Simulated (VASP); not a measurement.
# YbC2 (I4/mmm) in VASP: equation of state, part 2 of 2

VASP 6.6.1. The steps go on from the part before.

## (5) Equation of state, PBE, collinear spin, ferromagnetic start, 16.22 Å³/atom (volume scaled by 1.04)

File INCAR:

```
SYSTEM = YbC2
PREC = Accurate
ENCUT = 520
EDIFF = 1E-7
ISMEAR = -1
SIGMA = 0.05
LREAL = .FALSE.
LASPH = .TRUE.
NELM = 100
ALGO = Normal
ISIF = 2
LWAVE = .FALSE.
LCHARG = .FALSE.
ISPIN = 2
MAGMOM = 1 0 0
LORBIT = 11
LMAXMIX = 6
GGA = PE
NBANDS = 27
```

File KPOINTS:

```
regular mesh
0
G
  10 10 10
  0 0 0
```

File POSCAR:

```
YbC2
1.0
   -1.9330301292      1.9330301292      3.2560815604
    1.9330301292     -1.9330301292      3.2560815604
    1.9330301292      1.9330301292     -3.2560815604
Yb C
1 2
Direct
    0.0000000000      0.0000000000      0.0000000000
    0.4019170000      0.4019170000      0.0000000000
    0.5980830000      0.5980830000      0.0000000000
```

Potentials or basis: VASP PAW PBE potentials, release 64 (Yb, C).

Command:

```bash
$ cat potpaw_PBE.64/Yb/POTCAR potpaw_PBE.64/C/POTCAR > POTCAR
$ mpirun -np 1 vasp_std > vasp.out
```

OUTCAR:

```text
SYSTEM = YbC2
   PREC = Accurate
   ENCUT = 520
   EDIFF = 1E-7
   ISMEAR = -1
   LREAL = .FALSE.
   LASPH = .TRUE.
   NELM = 100
   ISIF = 2
   ISPIN = 2
   LORBIT = 11
   GGA = PE

 Found    102 irreducible k-points:

 Following reciprocal coordinates:
            Coordinates               Weight
  0.000000  0.000000  0.000000      1.000000
  0.100000 -0.000000  0.000000      8.000000
  0.200000 -0.000000  0.000000      8.000000
  0.300000  0.000000 -0.000000      8.000000
  0.400000 -0.000000  0.000000      8.000000
  0.500000  0.000000 -0.000000      4.000000
   k-points           NKPTS =    102   k-points in BZ     NKDIM =    102   number of bands    NBANDS=     27
   number of dos      NEDOS =    301   number of ions     NIONS =      3
   total plane-waves  NPLWV =  32768
   dimension x,y,z NGX =    32 NGY =   32 NGZ =   32
   dimension x,y,z NGXF=    64 NGYF=   64 NGZF=   64
   ions per type =               1   2
   NGX,Y,Z   is equivalent  to a cutoff of  12.51, 12.51, 12.51 a.u.
[... 259 lines left out ...]
      4     -21.0033      1.00000
      5     -12.2823      1.00000
      6      -2.3136      1.00000
[... 169 lines left out ...]
     26      14.8220      0.00000
     27      15.7632      0.00000

 [... further k-points ...]
[... 5 lines left out ...]
  --------------------------------------------------------------------------------------
  -------------------------------------------------------------------------------------
  Total       -1.7602868     -1.7602868     -2.9523738      0.0000000      0.0000000      0.0000000
  in kB      -57.9510772    -57.9510772    -97.1962295      0.0000000      0.0000000      0.0000000
  external PRESSURE =     -71.0327946 kB  Pullay stress =       0.0000000 kB

 VOLUME and BASIS-vectors are now :
 -----------------------------------------------------------------------------
  energy-cutoff  :      520.00
  volume of cell :       48.67
      direct lattice vectors                 reciprocal lattice vectors
    -1.933030129  1.933030129  3.256081560     0.000000000  0.258661255  0.153558807
     1.933030129 -1.933030129  3.256081560     0.258661255  0.000000000  0.153558807
     1.933030129  1.933030129 -3.256081560     0.258661255  0.258661255  0.000000000

 POSITION                                       TOTAL-FORCE (eV/Angst)
 -----------------------------------------------------------------------------------
      0.00000      0.00000      0.00000        -0.000000     -0.000000      0.000000
      0.00000      0.00000      2.61735         0.000000      0.000000     -0.502406
      0.00000      0.00000      3.89481        -0.000000     -0.000000      0.502406
 -----------------------------------------------------------------------------------
    total drift:                                0.000000      0.000000      0.000000

  FREE ENERGIE OF THE ION-ELECTRON SYSTEM (eV)
  ---------------------------------------------------
  free  energy   TOTEN  =       -22.1145888667 eV

  energy  without entropy=      -22.0830263573  energy(sigma->0) =      -22.09880761

 total charge

# of ion       s       p       d       f       tot
--------------------------------------------------
    1        2.092   6.019   0.314  13.560  21.985
    2        0.923   1.571   0.000   0.000   2.494
    3        0.923   1.571   0.000   0.000   2.494
--------------------------------------------------
tot          3.939   9.160   0.314  13.560  26.973

 magnetization (x)

# of ion       s       p       d       f       tot
--------------------------------------------------
    1        0.000  -0.001  -0.001   0.057   0.055
    2        0.000  -0.000   0.000   0.000  -0.000
    3        0.000  -0.000   0.000   0.000  -0.000
--------------------------------------------------
tot          0.000  -0.002  -0.001   0.057   0.055
```

OSZICAR:

```text
N       E                     dE             d eps       ncg     rms          rms(c)
DAV:   1     0.194984323054E+03    0.19498E+03   -0.10958E+04 16197   0.758E+03
DAV:   2     0.567844983078E+01   -0.18931E+03   -0.17069E+03 14895   0.783E+02
[... 22 lines left out ...]
DAV:  25    -0.221146203312E+02    0.81819E-05   -0.34153E-05 18888   0.218E-01    0.403E-01
DAV:  26    -0.221145874357E+02    0.32895E-04   -0.83451E-05 19547   0.327E-01    0.176E-01
DAV:  27    -0.221145879291E+02   -0.49342E-06   -0.23149E-05 17341   0.757E-02    0.833E-02
DAV:  28    -0.221145889533E+02   -0.10242E-05   -0.16710E-06 18730   0.280E-02    0.421E-02
DAV:  29    -0.221145888024E+02    0.15090E-06   -0.26780E-07 10135   0.260E-02    0.420E-02
DAV:  30    -0.221145888667E+02   -0.64272E-07   -0.86326E-07 15590   0.334E-02
   1 F= -.22114589E+02 E0= -.22098808E+02  d E =-.315625E-01  mag=     0.0517
```

stdout:

```text
POSCAR found type information on POSCAR YbC
 POSCAR found :  2 types and       3 ions
 scaLAPACK will be used
 LDA part: xc-table for (Slater+PW92), standard interpolation
 POSCAR, INCAR and KPOINTS ok, starting setup
 FFT: planning ... GRIDC
 FFT: planning ... GRID_SOFT
 FFT: planning ... GRID
 WAVECAR not read
 entering main loop
```

It took 8.5 min on 1 thread of Intel Xeon Platinum 8488C (Sapphire Rapids), shared host; peak memory 0.36 GiB.

What came out:

```yaml
Free_energy: -22.1146 eV
Pressure: -7.1 GPa
Largest_force: 0.502 eV/Å
Band_gap_on_the_k_mesh: none (metal or under the smearing width)
Net_moment: 0.05 μB per cell
Site_moments: Yb +0.06; C -0.00 μB
Valence_electrons_inside_the_program's_atomic_spheres: Yb 21.98; C 2.49
```

Caveat: spin-orbit coupling is left out, which moves the levels of the heavy elements; without U or exact exchange the f levels are misplaced, which can close gaps and shift moments and volumes.

## (6) Equation of state, PBE, collinear spin, ferromagnetic start, 16.53 Å³/atom (volume scaled by 1.06)

File INCAR:

```
SYSTEM = YbC2
PREC     = Accurate       ! precision mode
ENCUT    = 520            ! plane-wave cutoff, eV
EDIFF    = 1E-7           ! SCF threshold, eV
ISMEAR   = -1             ! smearing method
SIGMA    = 0.05           ! smearing width, eV
LREAL    = .FALSE.        ! projectors in reciprocal space
LASPH    = .TRUE.         ! aspherical terms in the spheres
NELM     = 120            ! most SCF steps
ALGO     = Normal         ! electronic algorithm
ISIF     = 2              ! what is computed and relaxed
LWAVE    = .FALSE.        ! write WAVECAR
LCHARG   = .FALSE.        ! write CHGCAR
ISPIN    = 2              ! spin polarisation
MAGMOM   = 1 0 0          ! initial moments
LORBIT   = 11             ! projections on sites
LMAXMIX  = 6              ! l up to which the mixer works
GGA      = PE             ! functional
NBANDS   = 27             ! bands
```

KPOINTS is that of step 5.

File POSCAR:

```
YbC2
1.0
   -1.9453427550      1.9453427550      3.2768214926
    1.9453427550     -1.9453427550      3.2768214926
    1.9453427550      1.9453427550     -3.2768214926
Yb C
1 2
Direct
    0.0000000000      0.0000000000      0.0000000000
    0.4019170000      0.4019170000      0.0000000000
    0.5980830000      0.5980830000      0.0000000000
```

Potentials or basis: VASP PAW PBE potentials, release 64 (Yb, C).

Command:

```bash
$ cat potpaw_PBE.64/Yb/POTCAR potpaw_PBE.64/C/POTCAR > POTCAR
$ mpirun -np 1 vasp_std > vasp.out
```

It took 8.6 min on 1 thread of Intel Xeon Platinum 8488C (Sapphire Rapids), shared host; peak memory 0.37 GiB.

The run converged. Its results:

| Quantity | Value |
| --- | --- |
| Free energy | -22.0703 eV |
| Pressure | -8.2 GPa |
| Largest force | 0.026 eV/Å |
| Band gap on the k mesh | none (metal or under the smearing width) |
| Net moment | 0.05 μB per cell |
| Site moments | Yb +0.06; C -0.00 μB |
| Valence electrons inside the program's atomic spheres | Yb 21.97; C 2.48 |

Caveat: spin-orbit coupling is left out, which moves the levels of the heavy elements; without U or exact exchange the f levels are misplaced, which can close gaps and shift moments and volumes.

## (7) Equation of state, PBE, collinear spin, ferromagnetic start

Potentials or basis: VASP PAW PBE potentials, release 64 (Yb, C).

No new run: the results of the series are fitted here.

Results:

```yaml
Equilibrium_volume: 15.05 Å³/atom
Bulk_modulus_at_fixed_shape_and_positions: 107 GPa
Pressure_derivative_of_the_bulk_modulus: "4.1 (rough: it moves with the points fitted)"
```

Energy against volume, from the lowest point:
```tsv
volume (Å³/atom)	energy (meV/atom)
14.974	0.00
15.286	1.07
15.910	14.78
16.222	26.64
16.534	41.41
```

Caveat: the standard files for N, O and F lose accuracy on very short bonds; the cell was scaled at fixed shape and fractional positions, which overstates the stiffness of a crystal with free parameters, most of all of layers and chains; spin-orbit coupling is left out, which moves the levels of the heavy elements; without U or exact exchange the f levels are misplaced, which can close gaps and shift moments and volumes. The state reached can hang on the start; a lower one may exist.
